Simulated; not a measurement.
KPt:

```
CELL_PARAMETERS angstrom
3.02643 0.00988 -0.01706
-1.50466 2.58984 -0.07102
-0.03038 -0.16362 5.31386
ATOMIC_POSITIONS crystal
Pt 0.66667 0.33333 0.00000
K 0.00000 0.00000 0.50000
```

The cell comes from a database or a generator and needn't be the stable form of this composition.

The cell isn't the ideal one: cell strained at random at fixed volume.

- Program: an electronic-structure code
- Task: relaxation of cell and atoms
- Functional: PBEsol
- Potentials or basis: built-in PAW
- Cutoff: 420 eV (not typed: the program's choice for these potentials)
- k mesh: 10 × 10 × 5
- Occupations: methfessel-paxton, width 0.1 eV
- Spin: no spin polarisation

At the start: volume 20.84 Å³/atom.

Task: How do energy, volume and symmetry change on relaxing?

Result: It ends after 7 steps and the volume is 19.53 Å³/atom (-6.3 %); space group P-6m2 (No. 187, to 0.05 Å).

Step by step:
| step | energy change (eV) | largest force (eV/Å) | volume (Å³) |
| --- | --- | --- | --- |
| 1 | 0.0000 | 0.0249 | 41.69 |
| 2 | -0.0458 | 0.0083 | 38.31 |
| 3 | -0.0498 | 0.0025 | 39.21 |
| 4 | -0.0506 | 0.0018 | 39.10 |
| 5 | -0.0515 | 0.0008 | 39.06 |
| 6 | -0.0515 | 0.0006 | 39.06 |
| 7 | -0.0511 | 0.0006 | 39.06 |

Final structure:
```
Pt K
1.0
     2.91896    0.00019   -0.00031
    -1.45931    2.52521   -0.00170
     0.00000   -0.00062    5.29855
Pt K
1 1
Direct
  0.66607 0.33235 0.00000
  0.00059 0.00099 0.50000
```

Caveat: the plane-wave basis is chosen anew once the cell has moved, so the energies of steps on either side of that aren't comparable; the PAW data sets come from PBE, with cores solved anew for the run's functional, which leaves a small shift of forces and pressure.

The PBEsol cell relaxation behind this (2 atoms in its input) took 1.7 min of wall time on 2 threads of Arm Neoverse N1, with a peak memory of 0.49 GiB. The command was `dft run input.yaml --threads 2 --pin off --max-ram 5632MiB --backend cpu --events-out ev --progress --plain --runs-dir out`. The host was shared with other jobs. The program was a development build.
